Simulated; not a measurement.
# BiBrO (P4/nmm): a series of runs, part 2 of 2

Earlier steps stand in the parts before.

## (5) Single point, PBE

input.yaml reads:

```yaml
crystal:
  lattice:
    - [3.916, 0.0, 0.0]
    - [0.0, 3.916, 0.0]
    - [0.0, 0.0, 8.077]
  atoms:
    - { symbol: Bi, position: [0.5, 0.0, 0.846] }
    - { symbol: Bi, position: [0.0, 0.5, 0.154] }
    - { symbol: Br, position: [0.5, 0.0, 0.347] }
    - { symbol: Br, position: [0.0, 0.5, 0.653] }
    - { symbol: O, position: [0.5, 0.5, 0.0] }
    - { symbol: O, position: [0.0, 0.0, 0.0] }
hamiltonian:
  xc: pbe
  pseudopotentials: { kind: paw }
kpoints:
  mp_grid: { grid: [7, 7, 4] }
scf:
  occupations: { method: gaussian, width: 0.015 }
output:
  forces: true
  stress: true
  eigenvalues: true
```

Potentials or basis: built-in PAW.

Run with:

```bash
dft run input.yaml --threads 2 --pin off --max-ram 5632MiB --backend cpu --events-out ev --progress --plain --runs-dir out
```

Log:

```text
Warning: RAYON_NUM_THREADS=2 ignored (pool sized by the plan → 2); use --threads N
Engine: dft, x86_64-unknown-linux-gnu
Pseudopotentials: kind: paw
Pseudopotential: Bi, paw, valence charge 15, recommended cutoff 420 eV (normal), Bi.paw
Pseudopotential: Br, paw, valence charge 7, recommended cutoff 420 eV (normal), Br.paw
Pseudopotential: O, paw, valence charge 6, recommended cutoff 420 eV (normal), O.paw
Functional definition: PBE
  parameter kappa = 0.804
  parameter beta = 0.06672455060314922
  exchange = pbe_x(kappa = kappa, mu = beta*pi^2/3)
  correlation = pbe_c(beta = beta)
Crystal: 6 atoms, lattice volume = 123.861 Å³
Basis set: ecut = 420 eV, 2419 PW (Γ), exchange–correlation on 54×54×108 points (8 copies of the dense FFT grid, shifted against one another)
Bands: 34, of which v1, the nominal top of the filled ones, is band 28 counted from 1 (27 counted from 0)
Symmetry: 16 space group operations
Space group: P4/nmm (ITA 129), of the structure as read, at distance tolerance 5.0e-5 Å
k-points: 30 of 196
Non-local potential: Bi, projectors of the file, l = 0: 2, l = 1: 2, l = 2: 2, l = 3: 2
[... 31 lines left out ...]
  E_xc         = -982.150878
  E_vxc        = -687.459548  (∫ρ·V_xc dr)
  E_paw        = -26135.550642  (= ΣΔE_a)
  E_vpaw       = -667.694605  (= ΣTr[D̂ρ^β])
  E_aug_tail   = 0.004049  (compensation charges beyond the density's cutoff)
  E_ewald      = -3516.430001
  E_smearing   = -0.000000  (= −TS)
  E_closure    = 0.000000  (closes the sum)
  Σ components = -31496.004679   (vs F -31496.004679, Δ=0.00e0)
--- Forces (eV/Å), atoms counted from 1 ---
  atom   1  Bi    -0.00000000     0.00000000    -0.40873181
  atom   2  Bi     0.00000000     0.00000000     0.40873181
  atom   3  Br     0.00000000     0.00000000    -0.01327281
  atom   4  Br    -0.00000000     0.00000000     0.01327281
  atom   5  O     -0.00000000     0.00000000    -0.00000000
  atom   6  O      0.00000000     0.00000000    -0.00000000
  max |Σ_I F_I| component: 1.94e-16 eV/Å
--- Stress (GPa, compression-positive) ---
        4.002294       0.000000      -0.000000
        0.000000       4.002294       0.000000
       -0.000000       0.000000       3.868863
  P = ⅓ Tr σ = 3.9578 GPa (39.578 kbar)
--- Band table (eV; the first three rows and the last of 30) ---
  k-point 0: bands = ["-14.6348", "-14.4369", "-14.4369", "-14.4281", "-14.4243", "-14.3952", "-14.3753", "-14.3660", "-14.3660", "-14.3467", "-11.0695", "-8.5714", "-6.0562", "-5.8356", "-1.9273", "0.3539", "2.8633", "2.8633", "5.6516", "5.8036", "5.8036", "5.9002", "6.4945", "6.5539", "6.5539", "6.8244", "6.8244", "6.9304", "10.0054", "10.9295", "12.5988", "12.5988", "14.2604"]
  k-point 1: bands = ["-14.6348", "-14.4369", "-14.4369", "-14.4281", "-14.4244", "-14.3952", "-14.3753", "-14.3661", "-14.3661", "-14.3467", "-11.0689", "-8.5714", "-6.1550", "-5.7253", "-1.9335", "0.3303", "2.8682", "2.8682", "5.6512", "5.7715", "5.7751", "5.7751", "6.4253", "6.4253", "6.5845", "7.0035", "7.0035", "7.1902", "9.8812", "10.5826", "12.5129", "12.5129", "14.3000"]
  k-point 2: bands = ["-14.6347", "-14.4369", "-14.4369", "-14.4281", "-14.4244", "-14.3951", "-14.3753", "-14.3661", "-14.3661", "-14.3467", "-11.0682", "-8.5714", "-6.2179", "-5.6507", "-1.9399", "0.3069", "2.8733", "2.8733", "5.6510", "5.6753", "5.7452", "5.7452", "6.3572", "6.3572", "6.6783", "7.1244", "7.1244", "7.4412", "9.8106", "10.1786", "12.4304", "12.4304", "14.3356"]
  k-point 29: bands = ["-14.6201", "-14.6118", "-14.4106", "-14.4079", "-14.3704", "-14.3694", "-14.3645", "-14.3644", "-14.3603", "-14.3560", "-9.4750", "-9.3306", "-5.4248", "-5.3962", "-2.4552", "-2.3040", "2.8423", "3.0692", "4.2030", "4.7817", "5.2537", "5.5568", "5.6233", "5.7377", "6.4630", "6.5639", "6.6309", "6.6383", "11.2754", "11.8048", "12.8507", "13.2490", "13.3387"]
```

It took 2.9 s on 2 threads of Intel Xeon 6975P-C (Granite Rapids), shared host; peak memory 0.47 GiB.

What came out:

```yaml
Free_energy: -31496.0047 eV
Pressure: 4.0 GPa
Largest_force: 0.409 eV/Å
Band_gap_on_the_k_mesh: 2.18 eV, indirect (least direct gap 2.37 eV)
```

Forces on the atoms (eV/Å):
```
Bi   0.000  0.000 -0.409
Bi   0.000  0.000  0.409
Br   0.000  0.000 -0.013
Br   0.000  0.000  0.013
O    0.000  0.000  0.000
O    0.000  0.000  0.000
```

Stress tensor (GPa, compression positive):
```
4.00 0.00 0.00
0.00 4.00 0.00
0.00 0.00 3.87
```

Caveat: odd divisions of the mesh miss points on the zone boundary, where band edges often lie, so the gap on the mesh can be too wide; spin-orbit coupling is left out, which as a rule narrows the gap of such compounds by several tenths of an eV. A k mesh can miss the band edges.

## (6) Summary

| task | level | cell | smearing | gap on the mesh (eV) | pressure (GPa) | relaxed volume (Å³/atom) |
| --- | --- | --- | --- | --- | --- | --- |
| relaxation of cell and atoms | revPBE+D4 | relaxed | fermi-dirac 0.05 eV | 2.21 | 0.0 | 20.67 |
| relaxation of cell and atoms | BLYP+D3(BJ) | relaxed | fermi-dirac 0.05 eV | 2.23 | 0.0 | 20.92 |
| relaxation of cell and atoms | BLYP+D4 | relaxed | fermi-dirac 0.05 eV | 2.23 | 0.0 | 21.21 |
| single point | PBE | as given | gaussian 0.015 eV | 2.18 | 4.0 | - |

Alike in all rows: potentials or basis built-in PAW; no spin polarisation; k mesh 7 × 7 × 4; cutoff (eV) 420.

Caveats: odd divisions of the mesh miss points on the zone boundary, where band edges often lie, so the gap on the mesh can be too wide; spin-orbit coupling is left out, which as a rule narrows the gap of such compounds by several tenths of an eV; the plane-wave basis is chosen anew once the cell has moved, so the energies of steps on either side of that aren't comparable (some runs); the PAW data sets come from PBE, with cores solved anew for the run's functional, which leaves a small shift of forces and pressure (some runs).

Total energies depend on the potentials used, so only differences within one code and one set of settings carry meaning.
